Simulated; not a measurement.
# BN: the effect of functional

Crystal: BN.

```xyz
2
Lattice="1.2511 0.7223 3.3729 -1.2511 0.7223 3.3729 0.0000 -1.4447 3.3729" Properties=species:S:1:pos:R:3 pbc="T T T"
N     0.0000    0.0000    6.7517
B     0.0000    0.0000    0.0033
```

The cell is a database's computed one.

Alike in all runs:

- Program: an electronic-structure code
- Task: band structure
- Potentials or basis: all-electron LAPW, scalar-relativistic
- Basis error allowed: 0.001 eV/atom
- k mesh: 12 × 12 × 12
- Occupations: fermi-dirac, width 0.05 eV
- Spin: no spin polarisation

| functional | cutoff | gap on the mesh (eV) | pressure (GPa) |
| --- | --- | --- | --- |
| PBEsol | 525 eV (chosen from the basis error) | ? | ? |
| LDA | 527 eV (chosen from the basis error) | 4.10 | -4.1 |
| r2SCAN | 524 eV (chosen from the basis error) | 4.80 | -0.3 |

What does the run with functional PBEsol give?

gap on the mesh 4.18 eV; pressure 0.7 GPa.

A k mesh can miss the band edges.

Wall time of the runs with 2 atoms in the input: PBEsol band structure, 38 s; LDA band structure, 38 s; r2SCAN band structure, 41 s. They ran on one thread of Arm Neoverse V1. This isn't a like-for-like benchmark. The hosts were shared with other jobs. The program was a development build.
